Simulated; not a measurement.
YCl:

```
CELL_PARAMETERS angstrom
1.87615 1.08320 9.17500
-1.87615 1.08320 9.17500
0.00000 -2.16639 9.17500
ATOMIC_POSITIONS crystal
Y 0.78317 0.78317 0.78317
Y 0.21683 0.21683 0.21683
Cl 0.61170 0.61170 0.61170
Cl 0.38830 0.38830 0.38830
```

Program: an electronic-structure code. Alike in all runs: level PBEsol; cell as given; k mesh 8 × 8 × 8; smearing fermi-dirac 0.05 eV. Hardware: 2 threads of Intel(R) Xeon(R) Processor @ 2.50GHz (Skylake/Cascade Lake), with other jobs on the host.

Q: Order these runs on this cell by their wall time, lowest first.
A. task band structure; potentials or basis built-in PAW; spin SOC, no magnetisation; cutoff (eV) 420; points for each segment of the path 14
B. task single point; potentials or basis PseudoDojo stringent (PBEsol files); spin off; cutoff (eV) 980
C. task band structure; potentials or basis built-in PAW; spin off; cutoff (eV) 420; points for each segment of the path 14
D. task single point; potentials or basis built-in PAW; spin off; cutoff (eV) 420

A: D (8 s), C (21 s), B (43 s), A (110 s).
